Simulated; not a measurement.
Runs of the program on CuO (Tenorite). It takes space group Cc (No. 9, monoclinic). Conventional cell: a = 4.689 Å, b = 3.427 Å, c = 5.132 Å, α = 90.00°, β = 99.65°, γ = 90.00°. Cu (site symmetry 1) has 4 O at 1.91 to 2.02 Å as nearest neighbours. Around O (site symmetry 1) lie 4 Cu at 1.91 to 2.02 Å.

```csv
task,level,U,cell,k mesh,cutoff (eV),atoms under strain,hubbard projectors,double counting,points for each segment of the path,gap on the mesh (eV),pressure (GPa),relaxed volume (Å³/atom)
elastic constants,LDA,-,as given,8 × 8 × 5,420,relaxed,-,-,-,none,-7.2,-
relaxation of cell and atoms,PBEsol,-,relaxed,10 × 10 × 5,420,-,-,-,-,none,0.0,(a)
relaxation of cell and atoms,PBEsol+U,Cu d U = 5.3 eV,relaxed,10 × 10 × 5,420,-,ortho-atomic (the default),fll (the default),-,none,0.0,10.86
band structure,r2SCAN,-,as given,10 × 10 × 5,500,-,-,-,14,none,-1.3,-
```

Alike in all rows: potentials or basis built-in PAW; no spin polarisation; smearing fermi-dirac 0.05 eV.

Estimate the missing entries.

(a) 10.67.

Caveats: the run has no spin polarisation; the PAW data sets come from PBE, with cores solved anew for the run's functional, which leaves a small shift of forces and pressure; semilocal functionals often make such compounds metallic where correlation or magnetic order opens a gap, which also shifts bond lengths (some runs); the plane-wave basis is chosen anew once the cell has moved, so the energies of steps on either side of that aren't comparable (some runs); the cell is more than 3 GPa from zero pressure, which shifts response properties (some runs); elastic constants of metals need much finer meshes, so these are rough (some runs); U without spin polarisation on a metal has little footing (some runs).

A gap of «none» marks a metal or a gap under the smearing width.

Runs at the PBE level aren't shown here.

Wall-clock times with 4 atoms in the input: r2SCAN band structure, 39 s; PBEsol cell relaxation, 3.7 min; PBEsol+U cell relaxation, 4.8 min; LDA elastic-constant run, 7.3 min. They ran on 2 threads of Arm Neoverse V1. Launch command: `dft run input.yaml --threads 2 --pin off --max-ram 5632MiB --backend cpu --events-out ev --progress --plain --runs-dir out`. Each time covers all that its run computed. The hosts were shared, and the program was a development build.
